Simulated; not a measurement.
Run this with the program's Python interface and show what comes out.

`tmmg.yaml`
```yaml
crystal:
  lattice:
    - [3.749, 0.0, 0.0]
    - [0.0, 3.749, 0.0]
    - [0.0, 0.0, 3.749]
  atoms:
    - { symbol: Tm, position: [0.5, 0.5, 0.5], spin: 2.0 }
    - { symbol: Mg, position: [0.0, 0.0, 0.0] }
magnetization:
  spin_polarized: true
kpoints:
  mp_grid: { grid: [6, 6, 6] }
hamiltonian:
  xc: lda
scf:
  occupations: { method: methfessel_paxton, width: 0.2 }
  mixing: { preconditioner: kerker }
basis:
  ecutwfc: "470 eV"
output:
  forces: true
md:
  timestep: 1.0
  n_steps: 500
  ensemble: nvt_langevin
  temperature: 300.0
```

`convert_tmmg.py`
```python
import dft as az

calculation = az.Calculation.from_yaml('tmmg.yaml')
print(calculation.to_python())
```

```console
$ python convert_tmmg.py
(
    az.Lattice.of(((3.749, 0.0, 0.0), (0.0, 3.749, 0.0), (0.0, 0.0, 3.749)))
    .atom("Tm", (0.5, 0.5, 0.5), moment=2.0)
    .atom("Mg", (0.0, 0.0, 0.0))
    .calculation()
    .basis(cutoff=470.0)
    .kpoints(6, 6, 6)
    .functional("lda")
    .spin("collinear")
    .mixing(preconditioner="kerker")
    .occupations(method="methfessel_paxton", width=0.2)
    .md(timestep=1.0, steps=500, ensemble="nvt_langevin", temperature=300.0)
    .forces()
)
```

The input is only written out: it wasn't run, and its settings aren't tested.

Run time: the run behind this (2 atoms in its input) took 0.4 s on one thread of Arm Neoverse V1. The host was shared with other jobs. The program was a development build.
